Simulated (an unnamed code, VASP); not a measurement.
**One calculation of TaS2, two programs**

Contents of INCAR:

```
SYSTEM = TaS2
PREC = Accurate
ENCUT = 520
EDIFF = 1E-7
ISMEAR = -1
SIGMA = 0.05
LREAL = .False.
LASPH = .True.
NELM = 100
ALGO = Normal
ISIF = 2
LWAVE = .False.
LCHARG = .True.
GGA = PE
LELF = .True.
LVHAR = .True.
NBANDS = 18
```

File KPOINTS:

```
regular mesh
0
Gamma
  9 9 9
  0 0 0
```

The input POSCAR:

```
TaS2
1.0
    1.6688130158      0.9634896439      6.3284135830
   -1.6688130158      0.9634896439      6.3284135830
    0.0000000000     -1.9269792878      6.3284135830
Ta S
1 2
Direct
    0.1667489900      0.1667489900      0.1667489900
    0.4184459300      0.4184459300      0.4184459300
    0.5818050800      0.5818050800      0.5818050800
```

File input.yaml:

```yaml
crystal:
  lattice:
    - [1.6688130158, 0.9634896439, 6.328413583]
    - [-1.6688130158, 0.9634896439, 6.328413583]
    - [0.0, -1.9269792878, 6.328413583]
  atoms:
    - { symbol: Ta, position: [0.16674899, 0.16674899, 0.16674899] }
    - { symbol: S, position: [0.41844593, 0.41844593, 0.41844593] }
    - { symbol: S, position: [0.58180508, 0.58180508, 0.58180508] }
hamiltonian:
  xc: pbe
  pseudopotentials: { kind: paw }
kpoints:
  mp_grid: { grid: [9, 9, 9] }
scf:
  occupations: { method: fermi_dirac, width: 0.05 }
output:
  forces: true
  stress: true
  eigenvalues: true
```

Measurements of this composition are mostly on another form, of space group No. 194.

Alike in both runs: task single point; functional PBE; k mesh 9 × 9 × 9; occupations fermi-dirac, width 0.05 eV; no spin polarisation.

|  | VASP | unnamed code |
| --- | --- | --- |
| version | VASP 6.6.1 | unnamed code |
| potentials or method | VASP PAW PBE potentials, release 64 (Ta_pv, S) | unnamed-code PAW |
| plane-wave cutoff (eV) | 520 | 420 |
| valence electrons in the cell | 23 | 25 |

The unnamed code gave:

```
gap on the k mesh at the Fermi level (eV)       : none
pressure (GPa)                                  : 1.4
largest component of the traceless stress (GPa) : 1.11
rms of the force components (eV/Å)              : 0.086
```

Estimate VASP's values.

gap on the k mesh at the Fermi level (eV): none; pressure (GPa): 1.4; largest component of the traceless stress (GPa): 1.12; rms of the force components (eV/Å): 0.088.

Atom by atom the forces differ by 0.002 eV/Å (rms over components). A gap of «none» marks a metal or a gap that the smearing closes. The functional is the same, so the differences come from potentials, cutoffs and numerics. The two sets of potentials don't hold the same shells in valence.

The runs have no spin-orbit coupling, so splittings on Ta are missing.

Cost of the runs:

- unnamed code: 2.4 s of wall time on 2 threads of an Intel Xeon 6975P-C (Granite Rapids), started by `dft run input.yaml --threads 2 --pin off --max-ram 5120MiB --backend cpu --events-out ev --progress --plain --runs-dir out`.

Each run was timed once on a shared host, so it is rough. A run may also have computed things that aren't shown. The unnamed code was a development build.
